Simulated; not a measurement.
# Al₂O₃: how the occupation rule moves the results

All numbers below come from an electronic-structure code, DFT PBEsol, scalar-relativistic, plane waves, PAW.

```cif
data_structure
_symmetry_space_group_name_H-M 'P 1'
_symmetry_Int_Tables_number 1
_cell_length_a 5.5639
_cell_length_b 5.5639
_cell_length_c 4.9245
_cell_angle_alpha 90.000
_cell_angle_beta 90.000
_cell_angle_gamma 59.293
_cell_volume 131.07
loop_
_atom_site_label
_atom_site_type_symbol
_atom_site_fract_x
_atom_site_fract_y
_atom_site_fract_z
_atom_site_occupancy
Al1 Al 0.99233 0.67136 0.93177 1
Al2 Al 0.32864 0.00767 0.93177 1
Al3 Al 0.67136 0.99233 0.43177 1
Al4 Al 0.00767 0.32864 0.43177 1
O1 O 0.78090 0.21910 0.48915 1
O2 O 0.89894 0.65884 0.58752 1
O3 O 0.34116 0.10106 0.58752 1
O4 O 0.65884 0.89894 0.08752 1
O5 O 0.10106 0.34116 0.08752 1
O6 O 0.21910 0.78090 0.98915 1
```

The plane-wave cutoff is 420 eV, the Γ-centred k-mesh is 6×6×6 and the spin treatment is unpolarised.

The atoms stay fixed while the occupation rule is varied. ΔE is the energy extrapolated to zero smearing, less that of the reference run (6×6×6 Γ-centred mesh, Gaussian smearing 0.02 eV). The cell isn't necessarily relaxed at this level. Pressure is positive in compression.

| rule, width (eV) | ΔE (meV/atom) | ΔF, free energy (meV/atom) | P (GPa) | largest change of a force component (eV/Å) | gap on mesh (eV) | width that the program used (eV) |
| --- | --- | --- | --- | --- | --- | --- |
| Gaussian 0.02 | 0.00 | 0.00 | 1.80 | 0.000 | 4.239 | 0.02 |
| Gaussian 0.43 | ? | ? | ? | ? | ? | ? |
| Gaussian 1.71 | 5.50 | -2.09 | 2.02 | 0.044 | 4.262 | 1.71 |
| Fermi–Dirac 0.22 | ? | ? | ? | ? | ? | ? |
| Methfessel–Paxton 0.43 | 0.00 | 0.00 | 1.80 | 0.000 | 4.239 | 0.43 |
| cold 0.86 | 0.00 | 0.00 | 1.80 | 0.000 | 4.239 | 0.572 |
| cold 1.71 | ? | ? | ? | ? | ? | ? |
| tetrahedron | 0.00 | 0.00 | 1.80 | 0.000 | 4.239 | 0.1 |
| fixed | 0.00 | 0.00 | 1.80 | 0.000 | 4.239 | 0 |

(1) Fill in the withheld rows.

Answers

(1) The withheld rows:

```json
{"rule, width (eV)": "Gaussian 0.43", "ΔE (meV/atom)": "0.00", "ΔF, free energy (meV/atom)": "0.00", "P (GPa)": "1.80", "largest change of a force component (eV/Å)": "0.000", "gap on mesh (eV)": "4.239", "width that the program used (eV)": "0.43"}
{"rule, width (eV)": "Fermi–Dirac 0.22", "ΔE (meV/atom)": "0.00", "ΔF, free energy (meV/atom)": "0.00", "P (GPa)": "1.80", "largest change of a force component (eV/Å)": "0.000", "gap on mesh (eV)": "4.239", "width that the program used (eV)": "0.22"}
{"rule, width (eV)": "cold 1.71", "ΔE (meV/atom)": "0.00", "ΔF, free energy (meV/atom)": "0.00", "P (GPa)": "1.80", "largest change of a force component (eV/Å)": "0.000", "gap on mesh (eV)": "4.239", "width that the program used (eV)": "0.56"}
```

This form isn't the usual stable structure of the compound.

Cost: 9 runs of about 7.3 core-minutes in all, on Arm Neoverse N1 (shared hosts).